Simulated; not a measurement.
## ³⁷Cl NMR of the central transition in Na₆MgCl₈

Cell: a computed structure from the Materials Project (it need not be an observed phase), atoms as given.

Space group Fm-3m (No. 225); a = 11.1331 Å.

| site | Wyckoff | site symmetry | x | y | z |
| --- | --- | --- | --- | --- | --- |
| Na | 24d | m.mm | 0.0000 | 0.2500 | 0.2500 |
| Mg | 4a | m-3m | 0.0000 | 0.0000 | 0.0000 |
| Cl8 | 8c | -43m | 0.2500 | 0.2500 | 0.2500 |
| Cl10 | 24e | 4m.m | 0.2273 | 0.5000 | 0.5000 |

One atom of each set is listed; the run and its k-mesh use a cell of 15 atoms with edges of 7.87, 7.87, 7.87 Å.

Level of theory: DFT, r2SCAN, plane waves and PAW, scalar-relativistic, 500 eV cutoff, Γ-centred 5×5×5 k-points, Fermi–Dirac smearing 0.02 eV.

³⁷Cl has I = 3/2 and Q = -63.93 mb (Pyykkö 2018); at 18.8 T its Larmor frequency is ν₀ = 65.4 MHz. Only the quadrupole interaction is simulated: positions count from each site's isotropic chemical shift, and J coupling is left out, as are shift anisotropy and dipolar coupling, which fast spinning averages.

Task: What does the ³⁷Cl spectrum (fast magic-angle spinning) show for each site?

Result: 

```json
{"site": "Cl8", "first shell": "6 Na at 2.78 Å", "C_Q (MHz)": "0", "η": "–", "P_Q (MHz)": "0", "δ_QIS (ppm)": "0", "breadth (kHz)": "0"}
{"site": "Cl10", "first shell": "1 Mg at 2.53 Å, 4 Na at 2.79 Å", "C_Q (MHz)": "-3.59", "η": "0.00", "P_Q (MHz)": "3.59", "δ_QIS (ppm)": "-75.3", "breadth (kHz)": "10.5"}
```

δ_QIS = −(ν_Q²/30ν₀²)[I(I+1) − 3/4](1 + η²/3) × 10⁶ ppm with ν_Q = 3|C_Q|/[2I(2I−1)]; it falls as 1/B₀² in ppm, and the breadth as 1/B₀ in kHz.

An axis of threefold or higher order runs through Cl10, so V_zz lies along it and η is zero. Cl8 sits on a cubic site, where every gradient vanishes.

Timing: the run behind this (15 atoms in its input) took 49 s of wall time on one thread of Arm Neoverse V2. Command: `dft run input.yaml --threads 1 --pin off --max-ram 2560MiB --backend cpu --events-out ev --progress --plain --runs-dir out`. The host was shared with other jobs. The program was a development build.
